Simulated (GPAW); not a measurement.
A run of GPAW 26.7.0 is set up as follows.

run.py

```python
from ase import Atoms
from ase.dft.bandgap import bandgap
from ase.io import write
from ase.units import GPa
from gpaw import GPAW, PW

atoms = Atoms(['Cu', 'Cu', 'O', 'O'],
              cell=[[2.2776571427, -1.6643912583, 0.0],
                    [2.2776571427, 1.6643912583, 0.0],
                    [-0.8267271773, 0.0, 4.9192272578]],
              scaled_positions=[[0.5, 0.0, 0.5],
                                [0.0, 0.5, 0.0],
                                [0.4184, 0.5816, 0.75],
                                [0.5816, 0.4184, 0.25]],
              pbc=True)

calc = GPAW(mode=PW(600),
            xc='LDA',
            kpts={'size': (8, 8, 5), 'gamma': True},
            occupations={'name': 'fermi-dirac', 'width': 0.01},
            setups={'Cu': ':d,8.0'},
            nbands=33,
            convergence={'density': 1e-05, 'energy': 1e-05},
            maxiter=150,
            txt='gpaw.txt')
atoms.calc = calc
energy = atoms.get_potential_energy()
forces = atoms.get_forces()
stress = atoms.get_stress()
calc.write('gs.gpw')
write('result.traj', atoms)
print(f'Energy: {energy:.6f} eV')
print('Forces (eV/A):')
print(forces.round(4))
print('Stress (GPa):', (stress / GPa).round(3))
print('Fermi level:', round(calc.get_fermi_level(), 4), 'eV')
print(f'Gap: {bandgap(calc)[0]:.4f} eV, direct: {bandgap(calc, direct=True)[0]:.4f} eV')
```

Potentials or basis: the program's PAW data sets (release 1.2.1) made for this functional, pw.

Command:

```console
$ OMP_NUM_THREADS=1 python run.py
```

**Question.** Predict the band gap on the k mesh.

**Answer.** None (metal or under the smearing width).

**Question.** Estimate the largest force.

**Answer.** 0.079 eV/Å.

**Question.** Predict the pressure.

**Answer.** 1.2 GPa.

Forces in eV/Å, atoms in the order of the input:
```
Cu   0.000  0.000  0.000
Cu   0.000  0.000  0.000
O    0.000  0.079  0.000
O    0.000 -0.079  0.000
```

Caveat: with this Cu data set, volumes or pressures lay over 1.5 % or 2 GPa off other programs in two to four cells of ten; the cutoff is short for stress and forces, so pressures can be off by a GPa or more; the run has no spin polarisation; U without spin polarisation on a metal has little footing.

Time and hardware: the LDA+U single point behind this (4 atoms in its input) took 2.3 min of wall time on one thread of Arm Neoverse V1. The host was shared, so the time is rough.
